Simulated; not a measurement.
The system is MnPt.

```
Pt Mn
1.0
     2.83000    0.00000    0.00000
     0.00000    2.83000    0.00000
     0.00000    0.00000    3.66000
Pt Mn
1 1
Direct
  0.50000 0.50000 0.50000
  0.00000 0.00000 0.00000
```

| Property | Result |
| --- | --- |
| Program | unnamed code |
| Task | relaxation of cell and atoms |
| Functional | PBE |
| Dispersion | D4 |
| Potentials or basis | all-electron LAPW, scalar-relativistic |
| Basis error allowed | 0.001 eV/atom |
| k mesh | 9 × 9 × 7 |
| Occupations | fermi-dirac, width 0.05 eV |
| Spin | collinear spin, ferromagnetic start |
| Starting moments | [0.0, 4.0] μB |

At the start: volume 14.66 Å³/atom.

Q: Where does the relaxation end?

A: Over 7 steps the energy falls by 17.4 meV/atom and the volume is 14.73 Å³/atom (+0.5 %); space group P4/mmm (No. 123, to 0.05 Å); moment 4.41 μB per cell.

The path:
```csv
step,energy change (eV),largest force (eV/Å),volume (Å³)
1,0.0000,0.0000,29.31
2,-0.0179,0.0000,29.14
3,-0.0289,0.0000,29.79
4,-0.0344,0.0000,29.42
5,-0.0348,0.0000,29.45
6,-0.0348,0.0000,29.46
7,-0.0348,0.0000,29.46
```

Final structure:
```xyz
2
Lattice="2.9289 0.0000 0.0000 0.0000 2.9289 0.0000 0.0000 0.0000 3.4344" Properties=species:S:1:pos:R:3 pbc="T T T"
Pt    1.4645    1.4645    1.7172
Mn    0.0000    0.0000    0.0000
```

The PBE+D4 cell relaxation behind this (2 atoms in its input) needed 2.1 min (wall time) on 2 threads of Arm Neoverse V2, with a peak memory of 0.61 GiB. Launch command: `dft run input.yaml --threads 2 --pin off --max-ram 6144MiB --backend cpu --events-out ev --progress --plain --runs-dir out`. The host was shared, so the time is rough. The program was a development build.
